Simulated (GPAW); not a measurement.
Runs of GPAW 26.7.0 on Cr. Symmetry: P6_3/mmc, No. 194, hexagonal system. Conventional cell: a = 2.714 Å, b = 2.714 Å, c = 4.410 Å, α = 90.00°, β = 90.00°, γ = 120.00°. Cr (site symmetry -6m2) is surrounded by 12 Cr at 2.71 Å. This isn't the form of Cr at room conditions, which is bcc.

```csv
task,level,potentials or basis,spin,U,k mesh,smearing,k mesh for the DOS,dos width,band path,band points,pressure (GPa),moment (μB)
density of states,LDA+U,"the program's PAW data sets (release 1.2.1) made for this functional, pw","collinear, zero start",Cr d U = 5.3 eV,11 × 11 × 6,gaussian 0.01 eV,16 × 16 × 9,0.05 eV,-,-,-17.6,0.00
band structure,PBEsol+U,"PAW data sets generated in the run's folder for this functional, pw","collinear, ferromagnetic start",Cr d U = 1 eV,10 × 10 × 5,fermi-dirac 0.05 eV,-,-,"GMKGALHA,LM,KH",80,-19.2,(b)
band structure,PBEsol+U,"PAW data sets generated in the run's folder for this functional, pw","collinear, ferromagnetic start",Cr d U = 6 eV,10 × 10 × 5,fermi-dirac 0.05 eV,-,-,"GMKGALHA,LM,KH",80,53.0,9.47
band structure,PBEsol+U,"PAW data sets generated in the run's folder for this functional, pw","collinear, ferromagnetic start",Cr d U = 3 eV,10 × 10 × 5,fermi-dirac 0.05 eV,-,-,"GMKGALHA,LM,KH",80,37.2,8.28
band structure,PBEsol+U,"PAW data sets generated in the run's folder for this functional, pw","collinear, ferromagnetic start",Cr d U = 2 eV,10 × 10 × 5,fermi-dirac 0.05 eV,-,-,"GMKGALHA,LM,KH",80,12.6,(a)
band structure,PBEsol+U,"PAW data sets generated in the run's folder for this functional, pw","collinear, ferromagnetic start",Cr d U = 4 eV,10 × 10 × 5,fermi-dirac 0.05 eV,-,-,"GMKGALHA,LM,KH",80,47.5,8.98
band structure,PBEsol+U,"PAW data sets generated in the run's folder for this functional, pw","collinear, ferromagnetic start",Cr d U = 8 eV,10 × 10 × 5,fermi-dirac 0.05 eV,-,-,"GMKGALHA,LM,KH",80,53.3,9.58
```

Alike in all rows: cell as given; cutoff (eV) 600.

Task: Estimate the missing entries.

Result: (a) 6.62; (b) 4.02.

Caveats: the U is typed as a test and isn't derived for this compound; the pressure on the cell as given is tens of GPa (some runs).

Not every run made on this cell is shown here.

Timing: 7 timed runs behind this (inputs of 2 atoms) took 48 s to 2.5 min of wall time each (median 53 s), on one thread of AMD EPYC 7R43 (Zen 3) or Arm Neoverse V1. The hosts were shared, so the times are rough.
